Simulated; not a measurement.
Simulated. Plane-wave DFT: natural occupations of the f shells on orthogonalised atomic orbitals at the end of the run, rising, by spin; atoms or cell relaxed as the task says.

```
cell
1.0
     4.0495    0.0000    4.0024
     4.0495    0.0000   -4.0024
     2.0247    8.2028    0.0000
Ni Si Gd
4 8 4
Direct
  0.7145 0.9645 0.6419
  0.2145 0.4645 0.6419
  0.2855 0.0355 0.3581
  0.7855 0.5355 0.3581
  0.6452 0.8952 0.9194
  0.1452 0.3952 0.9194
  0.3548 0.1048 0.0806
  0.8548 0.6048 0.0806
  0.4998 0.7498 0.5007
  0.9998 0.2498 0.5007
  0.5002 0.2502 0.4993
  0.0002 0.7502 0.4993
  0.8220 0.0720 0.2119
  0.3220 0.5720 0.2119
  0.1780 0.9280 0.7881
  0.6780 0.4280 0.7881
```

Starting moments (μB): Gd number 1 7.65, Gd number 2 7.65, Gd number 3 7.65, Gd number 4 7.65; others 0.

cell charge: 0 e
spin: collinear
scf start: atoms
lower state search: off
functional: PBE
wave cutoff: 420 eV
k mesh: 4, 4, 4
k shift: 0, 0, 0 mesh steps
gaussian smearing: 0.05 eV
task: single point

Question: How are the f shells occupied at the end?

Answer: 

```csv
shell atom,shell element,shell spin,shell occupation 1 (e),shell occupation 2 (e),shell occupation 3 (e),shell occupation 4 (e),shell occupation 5 (e),shell occupation 6 (e),shell occupation 7 (e)
13,Gd,up,1,1,1,1,1,1,1
13,Gd,down,0.01,0.01,0.02,0.02,0.02,0.02,0.03
14,Gd,up,1,1,1,1,1,1,1
14,Gd,down,0.01,0.01,0.02,0.02,0.02,0.02,0.03
15,Gd,up,1,1,1,1,1,1,1
15,Gd,down,0.01,0.01,0.02,0.02,0.02,0.02,0.03
16,Gd,up,1,1,1,1,1,1,1
16,Gd,down,0.01,0.01,0.02,0.02,0.02,0.02,0.03
```

Caveats: Gd without a U keeps its half-filled shell, but its 4f levels lie too near the Fermi level; occupations loosely converged; open f or d shells may hold a state above the lowest.

Timing: the PBE single point behind this (16 atoms in its input) took 34 s (wall time) on 8 threads of Arm Neoverse V1, with a peak memory of 2.2 GiB. Command: `dft run input.yaml --threads 8 --pin off --max-ram 14336MiB --backend cpu --events-out ev --progress --plain --runs-dir out`. The host was shared with other jobs. The program was a development build.
